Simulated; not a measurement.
# Searching the electronic states of CmAs

Is CmAs magnetic at this level, in which order, and do all starts find it? Single-point runs from several starts follow. We look at CmAs: its deposited structure (space group Fm-3m, primitive cell doubled), with 4 atoms per cell. Source: COD entry 1008976; the sample's temperature and pressure aren't taken into account.

Program: an electronic-structure code. Level of theory: DFT r2SCAN, PAW, plane waves, scalar-relativistic. These are calculated values, not measurements.

## (1) Starting point

The structure is cubic, space group Fm-3m (No. 225). Conventional cell: a = 5.901 Å, b = 5.901 Å, c = 5.901 Å, α = 90.00°, β = 90.00°, γ = 90.00°. Around Cm (site symmetry m-3m) lie 6 As at 2.95 Å. As (site symmetry m-3m) has 6 Cm at 2.95 Å as nearest neighbours.

As a file:

```
CELL_PARAMETERS angstrom
-2.95050 -5.90100 -2.95050
-2.95050 0.00000 -2.95050
2.95050 0.00000 -2.95050
ATOMIC_POSITIONS crystal
Cm 0.00000 0.50000 0.50000
Cm 0.50000 0.50000 0.00000
As 0.00000 0.00000 0.00000
As 0.50000 0.00000 0.50000
```

In tables a label like As4 counts atoms in the order of input.yaml; a structure file may count by element.

Planned first: parallel moments, plain SCF; opposed moments +-, plain SCF; no spin polarisation; spin on, no moments given (the program may seed its own), plain SCF. Further starts follow from what these give.

A plain SCF has the search for lower states switched off and ends at the first converged state. 

Site moments are integrals over atomic spheres and don't add up to the total.

## (2) Parallel moments, plain SCF

Contents of input.yaml:

```yaml
crystal:
  lattice:
    - [-2.9505, -5.901, -2.9505]
    - [-2.9505, 0.0, -2.9505]
    - [2.9505, 0.0, -2.9505]
  atoms:
    - { symbol: Cm, position: [0.0, 0.5, 0.5], spin: 7.0 }
    - { symbol: Cm, position: [0.5, 0.5, 0.0], spin: 7.0 }
    - { symbol: As, position: [0.0, 0.0, 0.0] }
    - { symbol: As, position: [0.5, 0.0, 0.5] }
magnetization:
  spin_polarized: true
hamiltonian:
  xc: r2scan
  pseudopotentials: { kind: paw }
basis:
  ecutwfc: 500
kpoints:
  mp_grid: { grid: [4, 6, 5] }
scf:
  occupations: { method: fermi_dirac, width: 0.1 }
  lower_state_search: "off"
output:
  forces: true
  stress: true
```

Launch:

```sh
dft run input.yaml --threads 2 --pin off --max-ram 5120MiB --backend cpu --events-out ev --progress --plain --runs-dir out
```

Standard output (excerpt; [...] marks lines left out):

```text
Warning: crystal.symmetry: narrowed to the stabiliser of the k-point mesh — unitary ops 32 → 8; excluded 24 operations that carry a point of the 4×6×5 mesh (shift [0, 0, 0]) off the mesh (the run samples exactly the mesh kpoints.mp_grid names, as under crystal.symmetry.detect: false, and [...]
Pseudopotentials: kind: paw
Pseudopotential: Cm, paw, valence charge 18, recommended cutoff 500 eV (meta_gga), Cm.paw
Pseudopotential: As, paw, valence charge 15, recommended cutoff 500 eV (meta_gga), As.paw
Functional definition: r2SCAN
[...]
Crystal: 4 atoms, lattice volume = 102.742 Å³
Basis set: ecut = 500 eV, 2589 PW (Γ), exchange–correlation on 216×128×128 points (64 copies of the dense FFT grid, shifted against one another)
Bands: 48, of which v1, the nominal top of the filled ones, is band 33 counted from 1 (32 counted from 0)
Symmetry: 8 space group operations
k-points: 42 of 120
[...]
Starting moments: Σ|m| = 14 μB on 2 of 4 sites
[...]
SCF iter   1: F=-42129.293170 eV  HF=-42128.873953 eV  |F-HF|=4.19e-1  |Δ(HF+E_count)|=         —  Δρ=1.30e-1 (↑1.30e-1 ↓9.33e-2)  dr2=5.78e0  dr2_τ=7.45e-2  dr2_m=1.13e1  M=13.550 μB ∫|m|=13.860 μB  β_m=1.00  ethr=3.10e-3  ⟨swp⟩=5.9  Hψ=13917  notcnv=0  defer=4
[...]
spin=Collinear: Kerker preconditioning applied to the charge; magnetization (m = ρ↑ − ρ↓) channel mixes plain (no charge-response kernel on spin).
[...]
spin-set hold released at iteration 5 (site moments contracting): the magnetisation degrees of freedom join the quasi-Newton model from the next iteration; the mixer history was flushed
[...]
SCF iter  19: F=-42134.415030 eV  HF=-42134.415030 eV  |F-HF|=2.91e-9  |Δ(HF+E_count)|=   3.81e-7  Δρ=2.69e-7 (↑2.69e-7 ↓1.45e-7)  dr2=1.14e-10  dr2_τ=2.12e-12  dr2_m=1.08e-11  M=13.981 μB ∫|m|=14.482 μB  ethr=1.00e-12  ⟨swp⟩=3.0  Hψ=9919  notcnv=0
[...]
this state was not tested for a lower state beside it, because the mixer in use, unlike msr1, does not test its closes by its own steps (another_mixer; see scf.mixing.algorithm and scf.lower_state_search)
SCF converged after 19 iterations
Magnetization: 13.9813 μB (39.9907 up, 26.0093 down)
Absolute magnetization: 14.4736 μB (∫|ρ↑−ρ↓|, with the PAW one-centre terms)
Spin contamination: 0.0934 ħ² per cell (⟨S²⟩ above its minimum at these occupations)
Per-site moments (μB) at R_I (Å): [(6.794156300703194, 1.2170812500000001), (6.794156300703194, 1.2170812500000001), (-0.11745101043638824, 1.2170812500000001), (-0.1174510104363882, 1.2170812500000001)]
Free energy (F): -42134.415030 eV
[...]
E sigma→0 (E₀):  -42134.408478 eV
Entropy (-TS):   -0.013104 eV (-3.276 meV/atom)
Fermi energy:    13.103550 eV
[...]
--- Forces (eV/Å), atoms counted from 1 ---
  atom   1  Cm    -0.00000000     0.00000000    -0.00000000
  atom   2  Cm    -0.00000000     0.00000000    -0.00000000
  atom   3  As    -0.00000000     0.00000000    -0.00000000
  atom   4  As    -0.00000000     0.00000000    -0.00000000
[...]
--- Stress (GPa, compression-positive) ---
        1.520890       0.006193      -0.047896
        0.006193       1.363390       0.006193
       -0.047896       0.006193       1.520890
  P = ⅓ Tr σ = 1.4684 GPa (14.684 kbar)
```

Caution: an open 5f shell can settle in several states, and this one may not be the lowest; without spin-orbit coupling the 5f moments are spin alone, and levels and order of states can change in kind.

It took 42 s on 2 threads of Intel Xeon Platinum 8488C (Sapphire Rapids), shared host; peak memory 0.92 GiB.

The state reached is ferromagnetic, site moments Cm1 6.79, Cm2 6.79 μB, total 13.98 μB per cell, no gap on the k-mesh.

## (3) Opposed moments +-, plain SCF

input.yaml, as its differences from that of step 2:

```diff
@@ -7,3 +7,3 @@
     - { symbol: Cm, position: [0.0, 0.5, 0.5], spin: 7.0 }
-    - { symbol: Cm, position: [0.5, 0.5, 0.0], spin: 7.0 }
+    - { symbol: Cm, position: [0.5, 0.5, 0.0], spin: -7.0 }
     - { symbol: As, position: [0.0, 0.0, 0.0] }
```

Launch:

```sh
dft run input.yaml --threads 2 --pin off --max-ram 5120MiB --backend cpu --events-out ev --progress --plain --runs-dir out
```

Standard output (excerpt; [...] marks lines left out):

```text
Warning: crystal.symmetry: narrowed to the stabiliser of the k-point mesh — unitary ops 16 → 4; excluded 12 operations that carry a point of the 4×6×5 mesh (shift [0, 0, 0]) off the mesh (the run samples exactly the mesh kpoints.mp_grid names, as under crystal.symmetry.detect: false, and [...]
[... 13 lines as in an earlier run ...]
Symmetry: 4 space group operations
[... 9 lines as in an earlier run ...]
Starting moments: Σ|m| = 14 μB on 2 of 4 sites
[... 2 lines as in an earlier run ...]
spin-down is spin-up translated by (0.5, 0, 0.5): one eigenproblem is solved per k-point and the antiferromagnetic symmetry of the starting moments is kept exactly by this SCF (crystal.symmetry.spin_inversion_symmetry: false solves both channels; [...]
SCF iter   1: F=-42129.841258 eV  HF=-42129.052300 eV  |F-HF|=7.89e-1  |Δ(HF+E_count)|=         —  Δρ=1.15e-1 (↑1.15e-1 ↓1.15e-1)  dr2=5.25e0  dr2_τ=7.46e-2  dr2_m=1.17e1  M=0.000 μB ∫|m|=13.706 μB  β_m=1.00  ethr=3.10e-3  ⟨swp⟩=5.4  Hψ=7115  notcnv=0  defer=46
[...]
[... 1 line as in an earlier run ...]
SCF converged after 16 iterations
Magnetization: 0.0000 μB (33.0000 up, 33.0000 down)
Absolute magnetization: 14.2195 μB (∫|ρ↑−ρ↓|, with the PAW one-centre terms)
Spin contamination: 7.0177 ħ² per cell (⟨S²⟩ above its minimum at these occupations)
Per-site moments (μB) at R_I (Å): [(6.771183547887888, 1.2170812500000001), (-6.771183547887888, 1.2170812500000001), (-0.056886922099602354, 1.2170812500000001), (0.056886922099602236, 1.2170812500000001)]
Free energy (F): -42134.377345 eV
[...]
E sigma→0 (E₀):  -42134.368233 eV
Entropy (-TS):   -0.018223 eV (-4.556 meV/atom)
Fermi energy:    13.023819 eV
[...]
--- Forces (eV/Å), atoms counted from 1 ---
  atom   1  Cm    -0.00000000     0.00000000    -0.00000000
  atom   2  Cm    -0.00000000     0.00000000    -0.00000000
  atom   3  As     0.00000000     0.00000000    -0.00000000
  atom   4  As    -0.00000000     0.00000000     0.00000000
[...]
--- Stress (GPa, compression-positive) ---
        1.228815      -0.003467      -0.056381
       -0.003467       1.939465      -0.003467
       -0.056381      -0.003467       1.228815
  P = ⅓ Tr σ = 1.4657 GPa (14.657 kbar)
```

Caution: an open 5f shell can settle in several states, and this one may not be the lowest; without spin-orbit coupling the 5f moments are spin alone, and levels and order of states can change in kind.

Wall time 26 s (2 threads of Intel Xeon Platinum 8488C (Sapphire Rapids), shared host); peak memory 0.93 GiB.

End: antiferromagnetic (magnetic neighbours of Cm1 with a moment over 0.3 of its own that point the other way: 8 of 12 at 4.17 Å, 0 of 6 at 5.90 Å), site moments Cm1 6.77, Cm2 -6.77 μB, total 0.00 μB per cell, no gap on the k-mesh. Against step 2, the lowest until now, it is 9.4 meV/atom higher.

## (4) No spin polarisation

Contents of input.yaml:

```yaml
crystal:
  lattice:
    - [-2.9505, -5.901, -2.9505]
    - [-2.9505, 0.0, -2.9505]
    - [2.9505, 0.0, -2.9505]
  atoms:
    - { symbol: Cm, position: [0.0, 0.5, 0.5] }
    - { symbol: Cm, position: [0.5, 0.5, 0.0] }
    - { symbol: As, position: [0.0, 0.0, 0.0] }
    - { symbol: As, position: [0.5, 0.0, 0.5] }
hamiltonian:
  xc: r2scan
  pseudopotentials: { kind: paw }
basis:
  ecutwfc: 500
kpoints:
  mp_grid: { grid: [4, 6, 5] }
scf:
  occupations: { method: fermi_dirac, width: 0.1 }
  lower_state_search: "off"
output:
  forces: true
  stress: true
  write_density: true
  write_potential: true
  elf: true
  volumetric_format: npy
```

Launch:

```sh
dft run input.yaml --threads 2 --pin off --max-ram 5120MiB --backend cpu --events-out ev --progress --plain --runs-dir out
```

Standard output (excerpt; [...] marks lines left out):

```text
[... 1 line as in an earlier run ...]
band count auto-derived: 45, from the close of a first SCF at 40 (N_el = 66.0; filled up to band 33; 40 by the electrons, moments and atoms)
[... 12 lines as in an earlier run ...]
Bands: 40, of which v1, the nominal top of the filled ones, is band 33 counted from 1 (32 counted from 0)
[... 12 lines as in an earlier run ...]
SCF iter   1: F=-42041.619649 eV  HF=-42124.422282 eV  |F-HF|=8.28e1  |Δ(HF+E_count)|=         —  Δρ=2.55e-1  dr2=9.44e1  dr2_τ=5.92e-1  ethr=3.10e-3  ⟨swp⟩=5.0  Hψ=5135  notcnv=0
[...]
SCF 1, on 40 bands, converged in 30 iterations: F = -42122.156655 eV; the run's SCF on all bands comes behind
The result of the SCF on 40 bands, without a stress, told ahead of the SCF on all bands, whose result is the run's:
[...]
No search for a lower state was made along the close's negative reading: the deck asks for none (scf.lower_state_search: off) (following: asked_to_warn; scf.lower_state_search in the input reference).
SCF converged after 32 iterations (30 of them on 40 bands)
Free energy (F): -42122.156655 eV
[...]
E sigma→0 (E₀):  -42121.919871 eV
Entropy (-TS):   -0.473569 eV (-118.392 meV/atom)
Fermi energy:    12.782184 eV
[...]
--- Forces (eV/Å), atoms counted from 1 ---
  atom   1  Cm    -0.00000000     0.00000000    -0.00000000
  atom   2  Cm    -0.00000000     0.00000000    -0.00000000
  atom   3  As     0.00000000     0.00000000    -0.00000000
  atom   4  As     0.00000000     0.00000000    -0.00000000
[...]
--- Stress (GPa, compression-positive) ---
       -2.531981      -0.000996       0.000295
       -0.000642      -2.507499      -0.000642
        0.000295      -0.000996      -2.531981
  P = ⅓ Tr σ = -2.5238 GPa (-25.238 kbar)
--- Band table (eV; the first three rows and the last of 42) ---
[...]
```

Caution: the run may have ended on a state that is not the lowest.

Run time: 36 s. Hardware: 2 threads of Intel Xeon Platinum 8488C (Sapphire Rapids), shared host; peak memory 0.77 GiB.

The state reached is non-magnetic (no spin polarisation), no gap on the k-mesh. It lies 3065 meV/atom above the lowest state so far (step 2). The program's check reads this end as a saddle point, not a minimum.

Axes a, b and c in the maps are those of this run's conventional cell (a, b, c = 5.901, 5.901, 5.901 Å).

Density in a lattice plane of the grid's cell (edges 5.90 and 5.90 Å, at 0.000 of the third edge), which holds Cm and As.

Values in e/Å³, 12 rows by 12 columns:
```
 7.45  2.04  0.40  0.21  0.65  3.43  5.66  3.43  0.65  0.21  0.40  2.04
 0.55  0.40  0.20  0.12  0.19  0.65  0.84  0.65  0.19  0.12  0.20  0.40
 0.28  0.21  0.12  0.08  0.12  0.21  0.28  0.21  0.12  0.08  0.12  0.21
 0.84  0.65  0.19  0.12  0.20  0.40  0.55  0.40  0.20  0.12  0.19  0.65
 5.66  3.43  0.65  0.21  0.40  2.04  7.45  2.04  0.40  0.21  0.65  3.43
13.31  5.66  0.84  0.28  0.55  7.45 33.91  7.45  0.55  0.28  0.84  5.66
 5.66  3.43  0.65  0.21  0.40  2.04  7.45  2.04  0.40  0.21  0.65  3.43
 0.84  0.65  0.19  0.12  0.20  0.40  0.55  0.40  0.20  0.12  0.19  0.65
 0.28  0.21  0.12  0.08  0.12  0.21  0.28  0.21  0.12  0.08  0.12  0.21
 0.55  0.40  0.20  0.12  0.19  0.65  0.84  0.65  0.19  0.12  0.20  0.40
 7.45  2.04  0.40  0.21  0.65  3.43  5.66  3.43  0.65  0.21  0.40  2.04
33.91  7.45  0.55  0.28  0.84  5.66 13.31  5.66  0.84  0.28  0.55  7.45
```
Columns run along the first of these edges and rows up along the second, over one cell in 12 and 12 even steps from the bottom left corner. Atoms in the plane (fractional): Cm at (0.00, 0.50), Cm at (0.50, 0.00), As at (0.00, 0.00), As at (0.50, 0.50).

ELF in the same plane.

Values, 12 rows by 12 columns:
```
0.35 0.57 0.70 0.26 0.49 0.76 0.34 0.76 0.49 0.26 0.70 0.57
0.70 0.70 0.64 0.19 0.18 0.49 0.32 0.49 0.18 0.20 0.64 0.70
0.29 0.26 0.19 0.13 0.19 0.26 0.29 0.26 0.20 0.12 0.20 0.26
0.32 0.49 0.18 0.19 0.64 0.70 0.70 0.70 0.64 0.20 0.18 0.49
0.34 0.76 0.49 0.26 0.70 0.57 0.35 0.57 0.70 0.26 0.49 0.76
0.12 0.34 0.32 0.29 0.70 0.35 0.29 0.35 0.70 0.29 0.32 0.34
0.34 0.76 0.49 0.26 0.70 0.57 0.35 0.57 0.70 0.26 0.49 0.76
0.32 0.49 0.18 0.20 0.64 0.70 0.70 0.70 0.64 0.19 0.18 0.49
0.29 0.26 0.20 0.12 0.20 0.26 0.29 0.26 0.19 0.13 0.19 0.26
0.70 0.70 0.64 0.20 0.18 0.49 0.32 0.49 0.18 0.19 0.64 0.70
0.35 0.57 0.70 0.26 0.49 0.76 0.34 0.76 0.49 0.26 0.70 0.57
0.29 0.35 0.70 0.29 0.32 0.34 0.12 0.34 0.32 0.29 0.70 0.35
```
Columns run along the first of these edges and rows up along the second, over one cell in 12 and 12 even steps from the bottom left corner. Atoms in the plane (fractional): Cm at (0.00, 0.50), Cm at (0.50, 0.00), As at (0.00, 0.00), As at (0.50, 0.50).

Both are smooth fields of the valence electrons: close to the nuclei they are not physical.

Maxima of ELF outside the ion cores: 0.72 beside As, off the lines to its neighbours, 1.2 Å from As.

## (5) Spin on, no moments given (the program may seed its own), plain SCF

input.yaml, as its differences from that of step 4:

```diff
@@ -23,5 +23,3 @@
   stress: true
-  write_density: true
-  write_potential: true
-  elf: true
-  volumetric_format: npy
+magnetization:
+  spin_polarized: true
```

Launch:

```sh
dft run input.yaml --threads 2 --pin off --max-ram 5120MiB --backend cpu --events-out ev --progress --plain --runs-dir out
```

Standard output (excerpt; [...] marks lines left out):

```text
[... 24 lines as in an earlier run ...]
Starting moments: Σ|m| = 15.6 μB in the open shells of 2 of 4 sites, parallel; the input types none
[... 2 lines as in an earlier run ...]
SCF iter   1: F=-42132.710079 eV  HF=-42134.324294 eV  |F-HF|=1.61e0  |Δ(HF+E_count)|=         —  Δρ=2.91e-2 (↑2.91e-2 ↓2.30e-2)  dr2=2.79e0  dr2_τ=1.71e-2  dr2_m=1.36e-1  M=13.974 μB ∫|m|=14.360 μB  β_m=0.30  ethr=3.10e-3  ⟨swp⟩=5.4  Hψ=12916  notcnv=0  defer=22
[...]
[... 1 line as in an earlier run ...]
[...]
SCF iter  10: F=-42134.415030 eV  HF=-42134.415030 eV  |F-HF|=1.37e-8  |Δ(HF+E_count)|=   4.68e-7  Δρ=6.76e-6 (↑6.76e-6 ↓3.20e-6)  dr2=2.03e-8  dr2_τ=6.01e-10  dr2_m=1.98e-8  M=13.981 μB ∫|m|=14.482 μB  ethr=1.52e-10  ⟨swp⟩=4.0  Hψ=11424  notcnv=0
[...]
SCF converged after 10 iterations
Magnetization: 13.9813 μB (39.9907 up, 26.0093 down)
Absolute magnetization: 14.4737 μB (∫|ρ↑−ρ↓|, with the PAW one-centre terms)
Spin contamination: 0.0934 ħ² per cell (⟨S²⟩ above its minimum at these occupations)
Per-site moments (μB) at R_I (Å): [(6.794156506663909, 1.2170812500000001), (6.794156506663908, 1.2170812500000001), (-0.11745817070303133, 1.2170812500000001), (-0.1174581707030312, 1.2170812500000001)]
Free energy (F): -42134.415030 eV
[...]
E sigma→0 (E₀):  -42134.408478 eV
Entropy (-TS):   -0.013103 eV (-3.276 meV/atom)
Fermi energy:    13.103528 eV
[... 28 lines left out: energy terms, forces, stress ...]
```

Caution: an open 5f shell can settle in several states, and this one may not be the lowest; without spin-orbit coupling the 5f moments are spin alone, and levels and order of states can change in kind.

It took 21 s on 2 threads of Intel Xeon Platinum 8488C (Sapphire Rapids), shared host; peak memory 0.91 GiB.

This is the state of step 2 again (ferromagnetic), after 10 iterations.

## (6) Parallel moments scaled by 0.03, plain SCF

input.yaml, as its differences from that of step 5:

```diff
@@ -6,6 +6,8 @@
   atoms:
-    - { symbol: Cm, position: [0.0, 0.5, 0.5] }
-    - { symbol: Cm, position: [0.5, 0.5, 0.0] }
+    - { symbol: Cm, position: [0.0, 0.5, 0.5], spin: 0.21 }
+    - { symbol: Cm, position: [0.5, 0.5, 0.0], spin: 0.21 }
     - { symbol: As, position: [0.0, 0.0, 0.0] }
     - { symbol: As, position: [0.5, 0.0, 0.5] }
+magnetization:
+  spin_polarized: true
 hamiltonian:
@@ -23,3 +25 @@
   stress: true
-magnetization:
-  spin_polarized: true
```

Launch:

```sh
dft run input.yaml --threads 2 --pin off --max-ram 5120MiB --backend cpu --events-out ev --progress --plain --runs-dir out
```

Standard output (excerpt; [...] marks lines left out):

```text
[... 25 lines as in an earlier run ...]
Starting moments: Σ|m| = 0.42 μB on 2 of 4 sites
[... 2 lines as in an earlier run ...]
SCF iter   1: F=-42042.335098 eV  HF=-42124.464228 eV  |F-HF|=8.21e1  |Δ(HF+E_count)|=         —  Δρ=1.66e-1 (↑1.66e-1 ↓8.88e-2)  dr2=9.39e1  dr2_τ=1.63e-1  dr2_m=1.53e0  M=1.942 μB ∫|m|=2.001 μB  β_m=1.00  ethr=3.10e-3  ⟨swp⟩=5.0  Hψ=10275  notcnv=0
[...]
[... 1 line as in an earlier run ...]
[...]
spin-set hold released at iteration 5 (site moments contracting): the magnetisation degrees of freedom join the quasi-Newton model from the next iteration; the mixer history was flushed
[...]
SCF 1, on 40 bands, converged in 21 iterations: F = -42134.409928 eV; the run's SCF on all bands comes behind
The result of the SCF on 40 bands, without a stress, told ahead of the SCF on all bands, whose result is the run's:
[...]
[... 1 line as in an earlier run ...]
[...]
SCF iter   6: F=-42134.415030 eV  HF=-42134.415030 eV  |F-HF|=8.06e-9  |Δ(HF+E_count)|=   6.63e-8  Δρ=5.05e-6 (↑4.60e-6 ↓5.05e-6)  dr2=9.14e-8  dr2_τ=4.13e-10  dr2_m=3.47e-10  M=13.981 μB ∫|m|=14.482 μB  ethr=1.52e-10  ⟨swp⟩=4.6  Hψ=11595  notcnv=0
[...]
[... 1 line as in an earlier run ...]
SCF converged after 27 iterations (21 of them on 40 bands)
Magnetization: 13.9813 μB (39.9907 up, 26.0093 down)
Absolute magnetization: 14.4736 μB (∫|ρ↑−ρ↓|, with the PAW one-centre terms)
Spin contamination: 0.0934 ħ² per cell (⟨S²⟩ above its minimum at these occupations)
Per-site moments (μB) at R_I (Å): [(6.7941588894802685, 1.2170812500000001), (6.7941588894802685, 1.2170812500000001), (-0.11744921179203864, 1.2170812500000001), (-0.11744921179203831, 1.2170812500000001)]
Free energy (F): -42134.415030 eV
[...]
E sigma→0 (E₀):  -42134.408478 eV
Entropy (-TS):   -0.013104 eV (-3.276 meV/atom)
Fermi energy:    13.103510 eV
[... 33 lines left out: energy terms, forces, stress, bands ...]
```

Caution: an open 5f shell can settle in several states, and this one may not be the lowest; without spin-orbit coupling the 5f moments are spin alone, and levels and order of states can change in kind.

It took 54 s on 2 threads of Intel Xeon Platinum 8488C (Sapphire Rapids), shared host; peak memory 0.91 GiB.

Nothing new: the 27 iterations lead to the state found in step 2 (ferromagnetic).

(Part 1 of 2 ends here.)
